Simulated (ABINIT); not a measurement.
# TaSe2 (P-3m1) in ABINIT: a series of runs

Aim: see how the results for TaSe2 move with the level of theory and the settings. Levels: PBE, LDA, PBEsol. Tasks: band structure.

All numbers are computed with ABINIT 10.8.3 (patched build); they aren't measurements. Logs are shortened: lines on timing, memory, paths and dates and some standing lists are left out, and cuts for length are marked. The log counts tension as positive stress, the text compression.

## 1. Starting point

The structure is trigonal, space group P-3m1 (No. 164). The conventional cell has a = 3.510 Å, b = 3.510 Å, c = 6.600 Å, α = 90.00°, β = 90.00°, γ = 120.00°. Ta (site symmetry -3m) has 6 Se at 2.60 Å as nearest neighbours. Se (site symmetry 3m) is surrounded by 3 Ta at 2.60 Å.

The cell is a database's computed one.

## 2. Band structure, PBE

Input file run.abi:

```
ndtset 2

pp_dirpath "./"
pseudos "Ta.GGA_PBE-JTH.xml, Se.GGA_PBE-JTH.xml"

acell 6.6326508515 6.6326508516 12.4714343589
rprim
     1.0000000000     0.0000000000     0.0000000000
    -0.5000000000     0.8660254038     0.0000000000
     0.0000000000     0.0000000000     1.0000000000
ntypat 2
znucl 73 34
natom 3
typat 1 2 2
xred
     0.0000000000     0.0000000000     0.0000000000
     0.3333333333     0.6666666667     0.2466072700
     0.6666666667     0.3333333333     0.7533927300

ecut 625.861884 eV
pawecutdg 45.0
pawxcdev 0

ixc 11

occopt 3
tsmear 0.00183747

nstep 100

iomode 3
prtwf 0
prteig 0
prtebands 0
enunit 1
prtden1 1

kptopt1 1
ngkpt1 9 9 4
nshiftk1 1
shiftk1 0.0 0.0 0.0
nband1 17
tolvrs1 1.0e-9

iscf2 -2
getden2 1
nband2 23
nbdbuf2 4
tolwfr2 1.0e-11
kptopt2 -7
ndivsm2 6
prteig2 1
prtvol2 -3
kptbounds2
     0.0000000000     0.0000000000     0.0000000000
     0.5000000000     0.0000000000     0.0000000000
     0.3333333333     0.3333333333     0.0000000000
     0.0000000000     0.0000000000     0.0000000000
     0.0000000000     0.0000000000     0.5000000000
     0.5000000000     0.0000000000     0.5000000000
     0.3333333333     0.3333333333     0.5000000000
     0.0000000000     0.0000000000     0.5000000000
```

Potentials or basis: JTH PAW PBE v2.0.

Run with:

```sh
abinit run.abi > log 2>&1
```

run.abo:

```text
.Version 10.8.3 of ABINIT
 DATASET    1 : space group P-3 m 1 (#164); Bravais hP (primitive hexag.)
================================================================================
 Values of the parameters that define the memory need for DATASET  1.
     intxc =       0    ionmov =       0      iscf =      17    lmnmax =      18
     lnmax =       6     mgfft =      54  mpssoang =       3    mqgrid =    3767
     natom =       3  nloc_mem =       2    nspden =       1   nspinor =       1
    nsppol =       1      nsym =      12    n1xccc =       1    ntypat =       2
    occopt =       3   xclevel =       2
       mpw =        2535          nfft =       48600          nkpt =          43
 PAW method is used; the additional fine FFT grid is defined by:
   mgfftf=        80    nfftf =    162000
================================================================================
================================================================================

 DATASET    2 : space group P-3 m 1 (#164); Bravais hP (primitive hexag.)
================================================================================
 Values of the parameters that define the memory need for DATASET  2.
     intxc =       0    ionmov =       0      iscf =      -2    lmnmax =      18
     lnmax =       6     mgfft =      54  mpssoang =       3    mqgrid =    3767
     natom =       3  nloc_mem =       2    nspden =       1   nspinor =       1
    nsppol =       1      nsym =      12    n1xccc =       1    ntypat =       2
    occopt =       3   xclevel =       2
       mpw =        2537          nfft =       48600          nkpt =          79
 PAW method is used; the additional fine FFT grid is defined by:
   mgfftf=        80    nfftf =    162000
================================================================================
================================================================================

--------------------------------------------------------------------------------
------------- Echo of variables that govern the present computation ------------
--------------------------------------------------------------------------------
 -outvars: echo values of preprocessed input variables --------
            acell      6.6326508515E+00  6.6326508516E+00  1.2471434359E+01 Bohr
              amu      1.80947900E+02  7.89600000E+01
             ecut      2.30000000E+01 Hartree
           enunit           1
           getden1          0
           getden2          1
             iscf1         17
             iscf2         -2
              ixc          11
           jdtset        1    2
           kptopt1          1
           kptopt2         -7
         kptrlatt        9    0    0      0    9    0      0    0    4
          kptrlen1     4.98857374E+01
          kptrlen2     3.00000000E+01
            natom           3
            nband1         17
            nband2         23
           nbdbuf1          0
           nbdbuf2          4
           ndtset           2
           ndivsm1          0
           ndivsm2          6
            ngfft          30      30      54
          ngfftdg          45      45      80
             nkpt1         43
             nkpt2         79
            nstep         100
             nsym          12
           ntypat           2
           occopt           3
        pawecutdg      4.50000000E+01 Hartree
         pawxcdev           0
        prtebands           0
           prteig1          0
           prteig2          1
           prtvol1          0
           prtvol2         -3
            prtwf           0
            rprim      1.0000000000E+00  0.0000000000E+00  0.0000000000E+00
                      -5.0000000000E-01  8.6602540380E-01  0.0000000000E+00
                       0.0000000000E+00  0.0000000000E+00  1.0000000000E+00
           shiftk1     0.00000000E+00  0.00000000E+00  0.00000000E+00
           shiftk2     5.00000000E-01  5.00000000E-01  5.00000000E-01
[... 277 lines left out ...]
 -1.9523E-01 -8.0456E-02 -8.0456E-02 -1.0500E-02  3.3049E-02  3.3049E-02
  3.6856E-02  4.4133E-02  4.4133E-02  1.8079E-01  1.8079E-01  1.9406E-01
  2.2844E-01  3.7498E-01  3.7498E-01  4.2102E-01  4.5005E-01
 Non-SCF case, kpt    2 (  0.03846  0.00000  0.00000), residuals and eigenvalues=
  8.14E-12  8.52E-12  5.26E-12  3.96E-12  4.84E-12  6.69E-12  3.12E-12  4.62E-12
  2.72E-12  9.21E-12  8.20E-12  2.14E-12  1.70E-12  3.57E-12  2.31E-12  6.72E-12
[... 607 lines left out ...]
  2.31E-12  5.80E-12  9.61E-12  7.17E-12  7.14E-12  5.22E-12  2.83E-12  2.55E-12
  7.46E-12  1.47E-12  8.32E-12  4.77E-12  6.39E-11  6.52E-10  4.39E-06
 -2.4940E+00 -1.2602E+00 -1.2602E+00 -1.2585E+00 -4.9386E-01 -4.5997E-01
 -1.6359E-01 -9.0184E-02 -7.9432E-02 -6.8717E-02  1.8226E-02  2.2681E-02
  4.8202E-02  4.9789E-02  6.8995E-02  1.8391E-01  1.8841E-01  2.4078E-01
  2.6275E-01  3.4154E-01  3.7217E-01  3.8123E-01  4.2616E-01
 Non-SCF case, kpt   79 (  0.00000  0.00000  0.50000), residuals and eigenvalues=
  9.02E-12  3.68E-12  5.67E-12  2.99E-12  8.12E-12  6.38E-12  2.40E-12  8.40E-12
  5.27E-12  2.16E-12  5.43E-12  4.15E-12  2.59E-12  5.58E-12  6.71E-12  6.45E-12
  2.07E-12  7.79E-12  8.29E-12  6.80E-12  6.65E-10  4.06E-10  1.48E-06
 -2.4940E+00 -1.2602E+00 -1.2602E+00 -1.2585E+00 -4.9455E-01 -4.6019E-01
 -1.6445E-01 -7.9779E-02 -7.9779E-02 -7.8725E-02  2.9709E-02  2.9709E-02
  4.3751E-02  4.3751E-02  6.4213E-02  1.8914E-01  1.8914E-01  2.3515E-01
  2.6001E-01  3.3949E-01  3.7842E-01  3.7842E-01  4.2176E-01

--- !ResultsGS
iteration_state: {dtset: 2, }
comment   : Summary of ground state results
lattice_vectors:
- [  6.6326509,   0.0000000,   0.0000000, ]
- [ -3.3163254,   5.7440441,   0.0000000, ]
- [  0.0000000,   0.0000000,  12.4714344, ]
lattice_lengths: [   6.63265,    6.63265,   12.47143, ]
lattice_angles: [ 90.000,  90.000, 120.000, ] # degrees, (23, 13, 12)
lattice_volume:   4.7513969E+02
convergence: {deltae:  0.000E+00, res2:  0.000E+00, residm:  1.000E-11, diffor:  0.000E+00, }
etotal    :  -7.82157159E+01
entropy   :   0.00000000E+00
fermie    :   3.83943424E-02
cartesian_stress_tensor: null
pressure_GPa: null
xred      :
- [  0.0000E+00,   0.0000E+00,   0.0000E+00, Ta]
- [  3.3333E-01,   6.6667E-01,   2.4661E-01, Se]
- [  6.6667E-01,   3.3333E-01,   7.5339E-01, Se]
cartesian_forces: null
force_length_stats: {min: null, max: null, mean: null, }
...

 Integrated electronic density in atomic spheres:
 ------------------------------------------------
 Atom  Sphere_radius  Integrated_density
    1        2.41973         10.47751742
    2        2.21132          4.00961664
    3        2.21132          4.00961664

================================================================================

 ----iterations are completed or convergence reached----

 Mean square residual over all n,k,spin=   56.123E-13; max=  99.997E-13
 reduced coordinates (array xred) for    3 atoms
       0.000000000000      0.000000000000      0.000000000000
       0.333333333333      0.666666666667      0.246607270000
       0.666666666667      0.333333333333      0.753392730000

 cartesian coordinates (angstrom) at end:
    1      0.00000000000000     0.00000000000000     0.00000000000000
    2     -0.00000000001764     2.02641150068311     1.62750905439015
    3      1.75492383804571     1.01320575034156     4.97208979113516
 length scales=  6.632650851500  6.632650851600 12.471434358900 bohr
              =  3.509847676109  3.509847676162  6.599598845525 angstroms
 Eigenvalues (   eV  ) for nkpt=  79  k points:
 kpt#   1, nband= 23, wtk=  1.00000, kpt=  0.0000  0.0000  0.0000 (reduced coord)
 -67.86442  -34.29042  -34.29042  -34.24661  -13.61820  -12.26261   -5.31260   -2.18931
  -2.18931   -0.28573    0.89931    0.89931    1.00289    1.20091    1.20091    4.91962
   4.91962    5.28056    6.21621   10.20368   10.20368   11.45650   12.24635
 kpt#   2, nband= 23, wtk=  1.00000, kpt=  0.0385  0.0000  0.0000 (reduced coord)
 -67.86433  -34.29296  -34.29100  -34.24612  -13.59919  -12.25852   -5.28702   -2.24930
  -2.17957   -0.25379    0.55557    0.69711    1.03798    1.37841    1.40142    4.81165
   4.91121    5.40185    6.39131   10.10847   10.27780   11.49537   12.25941
 kpt#   3, nband= 23, wtk=  1.00000, kpt=  0.0769  0.0000  0.0000 (reduced coord)
 -67.86406  -34.30046  -34.29277  -34.24467  -13.54273  -12.24640   -5.21096   -2.40653
  -2.15196   -0.19741    0.03021    0.40459    1.02105    1.57575    1.68769    4.60267
   4.89265    5.73320    6.79756    9.89915   10.49339   11.45462   12.23228
 kpt#   4, nband= 23, wtk=  1.00000, kpt=  0.1154  0.0000  0.0000 (reduced coord)
 -67.86363  -34.31238  -34.29552  -34.24230  -13.45057  -12.22676   -5.08659   -2.61605
  -2.11142   -0.61345   -0.11598    0.12364    0.97257    1.72909    1.95552    4.43476
   4.88068    6.19210    7.28429    9.69427   10.83155   11.07040   12.11251
 kpt#   5, nband= 23, wtk=  1.00000, kpt=  0.1538  0.0000  0.0000 (reduced coord)
[... 285 lines left out ...]
  -2.10684   -1.39155   -0.57966   -0.05543    1.38244    1.80708    2.46739    4.40006
   4.94791    7.36854    7.61694    9.49810    9.51210   11.05121   11.47599
 kpt#  77, nband= 23, wtk=  1.00000, kpt=  0.0444  0.0444  0.5000 (reduced coord)
 -67.86405  -34.30042  -34.29280  -34.24464  -13.38244  -12.49885   -4.38224   -2.74811
  -2.13636   -1.60945   -0.02448    0.29287    1.37181    1.59813    2.16671    4.70335
   5.06236    6.90889    7.35353    9.41291    9.79522   10.62085   11.76854
 kpt#  78, nband= 23, wtk=  1.00000, kpt=  0.0222  0.0222  0.5000 (reduced coord)
 -67.86432  -34.29295  -34.29100  -34.24612  -13.43858  -12.51643   -4.45148   -2.45403
  -2.16146   -1.86988    0.49594    0.61718    1.31163    1.35483    1.87744    5.00448
   5.12677    6.55206    7.14980    9.29373   10.12718   10.37371   11.59642
 kpt#  79, nband= 23, wtk=  1.00000, kpt=  0.0000  0.0000  0.5000 (reduced coord)
 -67.86442  -34.29044  -34.29044  -34.24663  -13.45750  -12.52236   -4.47495   -2.17088
  -2.17088   -2.14222    0.80842    0.80842    1.19052    1.19052    1.74731    5.14679
   5.14679    6.39888    7.07519    9.23799   10.29746   10.29746   11.47667

== END DATASET(S) ==============================================================
================================================================================

 -outvars: echo values of variables after computation  --------
            acell      6.6326508515E+00  6.6326508516E+00  1.2471434359E+01 Bohr
           etotal1    -7.8215715887E+01
            fcart1    -5.4129091237E-29 -3.1251445396E-29 -0.0000000000E+00
                       4.3303272990E-28 -1.2500578158E-28  5.8240035780E-03
                      -3.7890363866E-28  1.5625722698E-28 -5.8240035780E-03
            rprim      1.0000000000E+00  0.0000000000E+00  0.0000000000E+00
                      -5.0000000000E-01  8.6602540380E-01  0.0000000000E+00
                       0.0000000000E+00  0.0000000000E+00  1.0000000000E+00
           strten1    -1.6459416802E-05 -1.6459417821E-05 -8.4282363259E-05
                       0.0000000000E+00  0.0000000000E+00  1.3413340113E-13
           xangst      0.0000000000E+00  0.0000000000E+00  0.0000000000E+00
                      -1.7639228422E-11  2.0264115007E+00  1.6275090544E+00
                       1.7549238380E+00  1.0132057503E+00  4.9720897911E+00
             xred      0.0000000000E+00  0.0000000000E+00  0.0000000000E+00
                       3.3333333333E-01  6.6666666667E-01  2.4660727000E-01
                       6.6666666667E-01  3.3333333333E-01  7.5339273000E-01
 Calculation completed.
```

Run time: 2.8 min. Hardware: 1 thread of Arm Neoverse V1, shared host; peak memory 0.19 GiB.

What came out:

| Item | Value |
| --- | --- |
| Free energy | -2128.3581 eV |
| Pressure | 1.1 GPa |
| Largest force | 0.299 eV/Å |
| Band gap on the k mesh | none (metal or under the smearing width) |
| Valence electrons inside the program's atomic spheres | Ta 10.48; Se 4.01 |

Forces on the atoms (eV/Å):
```
Ta   0.000  0.000  0.000
Se   0.000  0.000  0.299
Se   0.000  0.000 -0.299
```

Levels at the corners of the path, in eV from the Fermi level:
```csv
point,band 10,band 11,band 12,band 13,band 14,band 15
Γ,-1.33,-0.15,-0.15,-0.04,0.16,0.16
M,-3.31,-3.05,-1.67,-0.87,2.10,2.59
K,-3.41,-3.41,-3.11,1.24,1.78,1.78
Γ,-1.33,-0.15,-0.15,-0.04,0.16,0.16
A,-3.19,-0.24,-0.24,0.15,0.15,0.70
L,-3.39,-2.19,-1.49,-1.16,2.10,2.59
H,-3.48,-3.24,-3.24,1.26,1.26,1.26
A,-3.19,-0.24,-0.24,0.15,0.15,0.70
```

Caveat: spin-orbit coupling is left out, which moves the levels of the heavy elements; this functional lacks dispersion, which binds the layers, so the pressure and a relaxed spacing across them are unreliable.

(Part 1 of 2 ends here.)
